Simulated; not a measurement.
# Polymorphs of GeAs

Computed with an electronic-structure code, DFT PBE, scalar-relativistic, plane waves, PAW. All cells share a 420 eV cutoff and Γ-centred k meshes spaced at most about 0.3 Å⁻¹ (about 0.25 or finer for metals, 2π included). No spin polarisation.

Formation energies are uncorrected and refer to the elements' standard structures at the same level.

Temperature and zero-point effects are left out. Only the structures computed here compete, so a lower one can exist. Weakly bound directions are ill-defined at this level, which has no dispersion term (P-1), and this can change margins and order among such cells. Kohn–Sham gaps at this level usually fall short of measured ones. In I4mm, P6/mmm, Cmmm an odd number of electrons in the primitive cell allows no gap without spin; a larger cell or a magnetic state could open one. The reference form of As is held partly by dispersion forces, which this level lacks.

Invented guesses and database cells were relaxed alike, and ends that match in structure were merged. ΔE counts from the first row. Coordination counts As atoms around Ge (those within 1.25 times the shortest such distance or 1.15 times the sum of covalent radii; a plus sign parts nearer from farther groups; the shortest distance is added where it is long for a bond). The ends were matched against large subsets of the Crystallography Open Database and the Materials Project, so a missing match doesn't prove that a structure is unreported.

| # | reached from | type and space group | atoms | Å³/atom | coordination | ΔE (meV/atom) | gap on mesh (eV) | in databases |
| --- | --- | --- | --- | --- | --- | --- | --- | --- |
| 1 | a Materials Project cell | P-1 (No. 2) | 12 | 25.9 | Ge 3 | 0 | 0.62 | Materials Project |
| 2 | a cell as deposited in COD | I4mm (No. 107) | 2 | 21.0 | Ge 5 | 100 | 0.00 | COD |
| 3 | random cell | P6/mmm (No. 191) | 2 | 19.8 | Ge 2 | 294 | 0.00 | no match |
| 4 | NbW type (Cmmm) | Cmmm (No. 65) | 2 | 19.3 | Ge 4+4 from 2.9 Å | 404 | 0.00 | no match |

The lowest: Space group P-1 (No. 2), triclinic, a = 3.827 Å, b = 8.645 Å, c = 10.031 Å, α = 105.8°, β = 90.1°, γ = 102.7°. Ge on its first site is surrounded by 3 As at 2.47–2.49 Å and 1 Ge at 2.49 Å; around Ge on its second site lie 3 As at 2.48–2.49 Å and 1 Ge at 2.49 Å; around Ge on its third site lie 1 Ge at 2.49 Å and 3 As at 2.50–2.51 Å; As on its first site is surrounded by 3 Ge at 2.48–2.49 Å; around As on its second site lie 3 Ge at 2.49–2.51 Å; 1 more site not described. Its energy over the elements is −0.050 eV/atom. Whether it is stable depends on the other phases of the system, which aren't compared here. The Crystallography Open Database (COD) lists a cell that the form in I4mm (No. 107) matches; that form lies 100 meV/atom higher at this level. A margin this large points to a phase of high pressure or temperature, a composition off the formula, a faulty entry or an error of the functional.

```
Ge As
1.0
     3.82678    0.00000    0.00000
    -1.89621    8.43497    0.00000
    -0.02048   -2.80439    9.63070
Ge As
6 6
Cartesian
  0.0083 3.8188 1.9986
  1.9017 1.8117 7.6321
  0.0082 5.9914 0.7888
  1.9019 -0.3608 8.8419
  1.9213 6.1522 3.9325
  -0.0112 -0.5216 5.6982
  1.9218 2.2588 1.6891
  -0.0117 3.3718 7.9417
  1.9216 7.3022 1.7001
  -0.0115 -1.6716 7.9306
  0.0081 4.6010 4.3422
  1.9020 1.0296 5.2885
```

The second: Space group I4mm (No. 107), tetragonal, a = 3.733 Å, c = 6.039 Å. Around Ge lie 1 As at 2.53 Å and 4 As at 2.68 Å; As is surrounded by 1 Ge at 2.53 Å and 4 Ge at 2.68 Å. Counting As atoms around Ge, the first has Ge 3 and the second has Ge 5. The first holds Ge–Ge pairs (shortest 2.49 Å); in the second the shortest Ge–Ge distance is 3.73 Å. Cells relaxed within their symmetry can be saddle points.

```
Ge As
1.0
    -1.86636    1.86636    3.01974
     1.86636   -1.86636    3.01974
     1.86636    1.86636   -3.01974
Ge As
1 1
Direct
  0.99771 0.99771 0.00000
  0.41629 0.41629 0.00000
```

Some types were kept out of the candidates beforehand, so the set may lack a known form.
